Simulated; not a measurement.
CrTe2: the effect of functional

Crystal: CrTe2.

```
CELL_PARAMETERS angstrom
3.86326 0.00000 0.00000
-1.93163 3.34568 0.00000
0.00000 0.00000 6.19955
ATOMIC_POSITIONS crystal
Te 0.66667 0.33333 0.74788
Te 0.33333 0.66667 0.25212
Cr 0.00000 0.00000 0.50000
```

The cell is a database's computed one.

Alike in all runs:

| Property | Result |
| --- | --- |
| Program | unnamed code |
| Task | band structure |
| Potentials or basis | all-electron LAPW, scalar-relativistic |
| Basis error allowed | 0.002 eV/atom |
| k mesh | 8 × 8 × 5 |
| Occupations | fermi-dirac, width 0.05 eV |
| Spin | collinear spin, ferromagnetic start |
| Starting moments | [0.0, 0.0, 3.0] μB |

```csv
functional,cutoff,pressure (GPa),moment (μB),largest force (eV/Å)
PBEsol,238 eV (chosen from the basis error),-3.8,2.52,0.24
LDA,239 eV (chosen from the basis error),-5.9,2.49,0.43
r2SCAN,238 eV (chosen from the basis error),?,?,?
```

What does the run with functional r2SCAN give?

Pressure 0.0 GPa; moment 2.57 μB; largest force 0.05 eV/Å.

Caveats: a cell with one magnetic atom can't hold antiferromagnetic order, which such compounds often take; this functional lacks dispersion, which binds the layers, so the pressure and a relaxed spacing across them are unreliable (some runs).

Wall times with 3 atoms in the input: LDA band structure, 24 s; PBEsol band structure, 25 s; r2SCAN band structure, 39 s. They ran on 4 threads of Arm Neoverse V1. Launch command: `dft run input.yaml --threads 4 --pin off --max-ram 12288MiB --backend cpu --events-out ev --progress --plain --runs-dir out`. This isn't a like-for-like benchmark. The hosts were shared, and the program was a development build.
